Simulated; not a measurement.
Sn₂S₃: gradients before and after relaxing the atoms

Start: an entry of the Crystallography Open Database (COD), atoms as given.

Space group Pnma (No. 62); a = 8.8640, b = 3.7470, c = 14.0200 Å.

| site | Wyckoff | site symmetry | x | y | z |
| --- | --- | --- | --- | --- | --- |
| Sn1 | 4c | .m. | 0.1656 | 0.2500 | 0.9482 |
| Sn5 | 4c | .m. | 0.4852 | 0.7500 | 0.8304 |
| S9 | 4c | .m. | 0.2861 | 0.2500 | 0.7872 |
| S13 | 4c | .m. | 0.9789 | 0.7500 | 0.8944 |
| S17 | 4c | .m. | 0.3394 | 0.7500 | 0.0028 |

One atom of each set is listed.

Computed with an electronic-structure code: DFT, PBE, plane waves and PAW (field gradients read without the response of the frozen cores, which leaves them typically 4 to 6 % off), scalar-relativistic, 420 eV cutoff, Γ-centred 4×9×3 k-points, Fermi–Dirac smearing 0.05 eV.

The largest force at the start is 0.43 eV/Å. Relaxing the ions at fixed cell moves them by 0.052 Å at most (atom 17, S) and 0.038 Å rms.

| site | moved (Å) | first shell before | first shell after | V_zz before (10²¹ V/m²) | η before |
| --- | --- | --- | --- | --- | --- |
| Sn1 | 0.009 | 6 S at 2.50–2.61 Å | 6 S at 2.52–2.61 Å | -3.89 | 0.60 |
| Sn5 | 0.044 | 3 S at 2.64–2.74 Å; also 1 S at 3.15 Å | 3 S at 2.66–2.79 Å; also 3 S at 3.12–3.31 Å | -12.15 | 0.68 |
| S9 | 0.034 | 3 Sn at 2.50–2.64 Å | 3 Sn at 2.52–2.66 Å | 5.34 | 0.22 |
| S13 | 0.039 | 3 Sn at 2.55–2.61 Å; also 1 Sn at 3.15 Å | 4 Sn at 2.60–3.12 Å | -4.48 | 0.50 |
| S17 | 0.052 | 3 Sn at 2.54–2.74 Å | 3 Sn at 2.57–2.79 Å; also 2 Sn at 3.31 Å | 5.40 | 0.97 |

Question: How do the gradients change?

Answer: 

```csv
site,V_zz after,η after,change of V_zz
Sn1,-2.58,0.73,+1.31
Sn5,-11.41,0.77,+0.74
S9,5.18,0.06,-0.16
S13,-3.70,0.31,+0.78
S17,-5.50,0.90,–
```

The largest change of V_zz along a kept axis is on Sn1, from -3.89 to -2.58. In per cent, |V_zz| changes by -34 to -6 on Sn, -18 to -3 on S (all sites that start above 0.5, bar those whose gradient vanishes or changes sign or whose main axis turns by over 40°). Where |V_zz| stays above 0.1 and the axes keep their order, η moves most on S13, from 0.50 to 0.31. On S17 the largest principal value lies along another axis in the second run, so the two V_zz can't be compared directly.

Without spin–orbit coupling (the program notes it for Sn) the gradients can shift by some per cent, and by up to a factor of two, as the program warns.

Of two timed runs behind this (inputs of 20 atoms), the shorter took 87 s of wall time and the longer 8.2 min, on one thread of Intel Xeon Platinum 8488C (Sapphire Rapids). Launch command: `dft run input.yaml --threads 1 --pin off --max-ram 3072MiB --backend cpu --events-out ev --progress --plain --runs-dir out`. The hosts were shared with other jobs. The program was a development build.
